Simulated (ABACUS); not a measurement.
The system is GaHO2.

```
CELL_PARAMETERS angstrom
2.96465 0.00000 0.00000
0.00000 4.33356 0.00000
0.00000 0.00000 4.90007
ATOMIC_POSITIONS crystal
Ga 0.00000 0.77525 0.00125
Ga 0.50000 0.22475 0.50125
O 0.50000 0.00880 0.85026
O 0.00000 0.99120 0.35026
O 0.50000 0.49504 0.14305
O 0.00000 0.50496 0.64305
H 0.00000 0.69493 0.51875
H 0.50000 0.30507 0.01875
```

The cell comes from a database or a generator and needn't be the stable form of this composition.

```yaml
Program: ABACUS 3.10.1
Task: single point
Functional: PBE
Potentials_or_basis: PseudoDojo NC SR 0.4.1 PBE standard
Cutoff: 1143 eV
Density_cutoff: 4572 eV
Basis: plane waves
k_mesh: 9 × 6 × 6
Occupations: fermi-dirac, width 0.05 eV
Spin: no spin polarisation
```

On this cell: pressure 7.1 GPa; largest force 0.121 eV/Å; band gap on the k mesh 3.46 eV, direct.

The same run follows on a disturbed copy (atoms moved at random, drawn with an rms of 0.05 Å):

```xyz
8
Lattice="2.9647 0.0000 0.0000 0.0000 4.3336 0.0000 0.0000 0.0000 4.9001" Properties=species:S:1:pos:R:3 pbc="T T T"
Ga   -0.0132    3.3845   -0.0007
Ga    1.4611    0.9429    2.4527
O     1.4669   -0.0317    4.1425
O     0.0103    4.2792    1.7142
O     1.5111    2.1304    0.6967
O     0.0628    2.1822    3.0588
H     0.0187    3.0185    2.5702
H     1.4657    1.3216    0.0875
```

Q: What changes?

A: The energy moves by +23.3 meV/atom; pressure 10.5 GPa; largest force 2.723 eV/Å; band gap on the k mesh 3.55 eV, indirect (least direct gap 3.56 eV).

Forces in eV/Å, atoms in the order of the input:
```
Ga   0.111 -0.867  0.381
Ga   0.608  0.422 -0.356
O    0.119  0.800 -0.186
O   -0.347  0.115 -0.168
O   -0.192 -0.072 -0.375
O   -0.499 -1.737  2.037
H    0.060  1.188 -1.349
H    0.140  0.152  0.017
```

Stress tensor (GPa, compression positive):
```
 8.70  0.02  0.46
 0.02 11.89 -2.76
 0.46 -2.76 10.82
```

Caveats: there are fewer bands than atomic start orbitals, so a level may be missed at k points of high symmetry; an odd mesh through Γ misses points on the zone boundary, where band edges often lie (some runs).

Of two timed runs behind this (PBE single point; inputs of 8 atoms), the shorter took 96 s of wall time and the longer 3.3 min, on 4 MPI ranks of Intel Xeon 6975P-C (Granite Rapids). Launch command: `OMP_NUM_THREADS=1 mpirun -np 4 abacus > log`. The hosts were shared, so the times are rough.
